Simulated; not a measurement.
## BaF2 (Frankdicksonite) under changes of volume

One of the cells (19.862 Å³/atom); the others are scaled copies at fixed shape and fractional positions:

```
Ba F
1.0
     0.00000    3.10005    3.10005
     3.10005    0.00000    3.10005
     3.10005    3.10005    0.00000
Ba F
1 2
Cartesian
  0.0000 0.0000 0.0000
  4.6501 4.6501 4.6501
  1.5500 1.5500 1.5500
```

```yaml
Program: an electronic-structure code
Functional: PBE
Potentials_or_basis: all-electron LAPW, scalar-relativistic
Cutoff: 215 eV (chosen from the basis error)
Basis_error_allowed: 0.001 eV/atom
k_mesh: 8 × 8 × 8
Occupations: fermi-dirac, width 0.05 eV
Spin: no spin polarisation
```

```csv
volume (Å³/atom),energy over the lowest point (meV/atom),pressure (GPa),gap on the mesh (eV)
18.670,26.21,5.5,7.10
19.067,?,?,?
19.464,6.43,2.5,6.91
19.862,1.73,1.3,6.83
20.259,0.00,0.1,6.74
20.656,0.93,-0.9,6.65
21.053,4.24,-1.8,6.57
```

Task: What does the run at 19.067 Å³/atom give?

Result: Energy over the lowest point 14.45 meV/atom; pressure 4.0 GPa; gap on the mesh 7.01 eV.

Worked out: A Birch-Murnaghan fit of order 3 (a polynomial in V^(-2/3)) to the other rows has its minimum at 20.31 Å³/atom with B0 = V·E''(V) = 54 GPa and B' = 4.7. It gives 14.46 meV/atom at 19.067 Å³/atom, against the run's 14.45, and -dE/dV = 4.0 GPa, against 4.0. A straight line through the other rows of the gap, of slope -4.41 eV per unit of ln V, gives 7.01 eV, against the run's 7.01.

Energies are extrapolated to zero smearing.

Caveats: spin-orbit coupling is left out, which moves the levels of the heavy elements.

A mesh can miss the band edges.

Cost: 7 timed runs behind this (PBE single point; inputs of 3 atoms) needed 5.1 to 5.6 s of wall time each (median 5.2 s), on 2 threads of Arm Neoverse V1. Launch command: `dft run input.yaml --threads 2 --pin off --max-ram 6144MiB --backend cpu --events-out ev --progress --plain --runs-dir out`. The hosts were shared, so the times are rough. The program was a development build.
